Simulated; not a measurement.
# SiRu: the cell at several levels of theory

How does the equilibrium cell of SiRu in the database structure depend on the functional? It is relaxed with PBE and r2SCAN.

Code: an electronic-structure code. PAW datasets, plane waves, zero pressure. No spin polarisation and no zero-point or thermal motion.

3 further runs of the same task are left out: 3 set aside as unsound or not needed.

## Step 1: The system as given

The symmetry is Pm-3m (No. 221, cubic); a = 2.916 Å in the conventional setting, 12.40 Å³ an atom. Near Si stand 8 Ru at 2.53 Å; near Ru stand 8 Si at 2.53 Å.

As a file:

```
Si Ru
1.0
     2.91612    0.00000    0.00000
     0.00000    2.91612    0.00000
     0.00000    0.00000    2.91612
Si Ru
1 1
Cartesian
  1.4581 1.4581 1.4581
  0.0000 0.0000 0.0000
```

## Step 2: Relaxing with PBE

The input, input.yaml:

```yaml
crystal:
  lattice:
    - [2.91612407, 0.0, 0.0]
    - [0.0, 2.91612407, 0.0]
    - [0.0, 0.0, 2.91612407]
  atoms:
    - { symbol: Si, position: [0.5, 0.5, 0.5] }
    - { symbol: Ru, position: [0.0, 0.0, 0.0] }
kpoints:
  mp_grid: { grid: [8, 8, 8] }
hamiltonian:
  xc: pbe
scf:
  occupations: { method: fermi_dirac, width: 0.02 }
relax:
  f_tol: 0.005
  cell: {}
output:
  write_density: true
  write_potential: true
  elf: true
  volumetric_format: npy
```

Launch:

```console
dft run input.yaml --threads 1 --pin off --max-ram 2304MiB --backend cpu --events-out ev --progress --plain --runs-dir out
```

The runs that follow: Relaxing with r2SCAN.

Q: Predict the outcome of this session. Wanted: for each run, a; volume; space group; SCF geometries.

As calculated:

| level | a (Å) | volume (Å³/atom) | space group | SCF geometries |
| --- | --- | --- | --- | --- |
| PBE | 2.934 | 12.629 | Pm-3m | 4 |
| r2SCAN | 2.912 | 12.353 | Pm-3m | 5 |

In words: The first relaxation changed the volume by +1.9 % from the start. The volume runs from r2SCAN (least) to PBE (most), a spread of 2.2 %, or 0.7 % in length if all axes shared it alike.

Wall time of the runs with 2 atoms in the input: PBE relaxation, 1.6 s; r2SCAN relaxation, 4 s. They ran on one thread of AMD EPYC 9R45 (Zen 5). The times give a sense of scale, and aren't a controlled comparison. The hosts were shared with other jobs. The program was a development build.
